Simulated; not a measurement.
Runs of the program on Nb2AsC. It takes space group P6_3/mmc (No. 194, hexagonal). Conventional cell: a = 3.357 Å, b = 3.357 Å, c = 11.932 Å, α = 90.00°, β = 90.00°, γ = 120.00°. Nb (site symmetry 3m) is surrounded by 3 C at 2.24 Å. Around As (site symmetry -6m2) lie 6 Nb at 2.68 Å. C (site symmetry -3m) is surrounded by 6 Nb at 2.24 Å. The cell comes from a database or a generator and needn't be the stable form of this composition.

| task | level | cell | cutoff (eV) | smearing | points for each segment of the path | broadening | gap on the mesh (eV) | pressure (GPa) | relaxed volume (Å³/atom) | largest force (eV/Å) |
| --- | --- | --- | --- | --- | --- | --- | --- | --- | --- | --- |
| relaxation of cell and atoms | PBEsol | relaxed | 420 | fermi-dirac 0.05 eV | - | - | none | 0.0 | (b) | - |
| relaxation of cell and atoms | LDA | relaxed | 420 | fermi-dirac 0.05 eV | - | - | none | 0.0 | 13.80 | - |
| band structure | r2SCAN | as given | 500 | fermi-dirac 0.05 eV | 10 | - | none | -2.9 | - | 0.26 |
| single point | LDA | as given | 420 | gaussian 0.05 eV | - | - | none | -11.6 | - | 0.43 |
| band structure | LDA | as given | 420 | fermi-dirac 0.05 eV | 10 | - | none | (c) | - | 0.43 |
| band structure | PBEsol | as given | 420 | fermi-dirac 0.05 eV | 10 | - | none | -7.9 | - | (a) |
| relaxation of cell and atoms | r2SCAN | relaxed | 500 | fermi-dirac 0.05 eV | - | - | none | 0.0 | 14.38 | - |
| optical spectrum | LDA | another cell of the same crystal, with 8 atoms | 420 | tetrahedron | - | 0.1 eV | none | - | - | - |

Alike in all rows: potentials or basis built-in PAW; no spin polarisation; k mesh 9 × 9 × 3.

Q: Estimate the missing entries.

A: (a) 0.36; (b) 14.04; (c) -11.5.

Caveats: the PAW data sets come from PBE, with cores solved anew for the run's functional, which leaves a small shift of forces and pressure; the plane-wave basis is chosen anew once the cell has moved, so the energies of steps on either side of that aren't comparable (some runs).

A k mesh can miss the band edges, and the runs leave out spin-orbit coupling on As, Nb.

A gap of «none» marks a metal or a gap under the smearing width.

Not every run made on this cell is shown here.

Time and hardware: 8 timed runs behind this (inputs of 8 atoms) took 1.7 to 55 s of wall time each (median 16 s), on 4 threads of various Arm Neoverse and Intel Xeon processors. For example: LDA single point, 1.7 s; PBEsol band structure, 11 s; LDA band structure, 16 s; r2SCAN band structure, 30 s; LDA cell relaxation, 35 s; r2SCAN cell relaxation, 55 s. Launch command: `dft run input.yaml --threads 4 --pin off --max-ram 11264MiB --backend cpu --events-out ev --progress --plain --runs-dir out`. This isn't a like-for-like benchmark. The hosts were shared, so the times are rough. The program was a development build.
